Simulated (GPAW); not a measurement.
**GaAs in GPAW: the effect of functional**

Crystal: GaAs.

```
As Ga
1.0
     3.99359    0.00000    0.00000
    -1.99680    3.45855    0.00000
     0.00000    0.00000    6.58611
As Ga
2 2
Direct
  0.66667 0.33333 0.87402
  0.33333 0.66667 0.37402
  0.66667 0.33333 0.49998
  0.33333 0.66667 0.99998
```

Measurements of this composition are mostly on another form, of space group No. 216.

Alike in all runs:

* Program: GPAW 26.7.0
* Task: dielectric tensor
* Cutoff: 500 eV
* Basis: pw
* k mesh: 6 × 6 × 4
* Occupations: fermi-dirac, width 0.001 eV
* Spin: no spin polarisation

```csv
functional,potentials or basis,dielectric constant (mean)
LDA,the program's PAW data sets (release 1.2.1) made for this functional,20.69
AM05,PAW data sets generated in the run's folder for this functional,13.35
PBEsol,PAW data sets generated in the run's folder for this functional,14.47
PBE,GPAW PAW data sets (gpaw-data 1.2.1),13.14
RPBE,the program's PAW data sets (release 1.2.1) made for this functional,11.83
GLLB-SC,the program's PAW data sets (release 1.2.1) made for this functional,?
```

Task: What does the run with functional GLLB-SC give?

Result: Dielectric constant 11.16 mean.

Caveats: the long-wavelength limit can be off by a per cent or two; a model potential gives levels but no total energy (some runs); response on these states lacks terms of the Hamiltonian (some runs).

Timing: 6 timed runs behind this (inputs of 4 atoms) took 8.1 to 8.4 min of wall time each (median 8.3 min), on one thread of Arm Neoverse V1. The hosts were shared, so the times are rough.
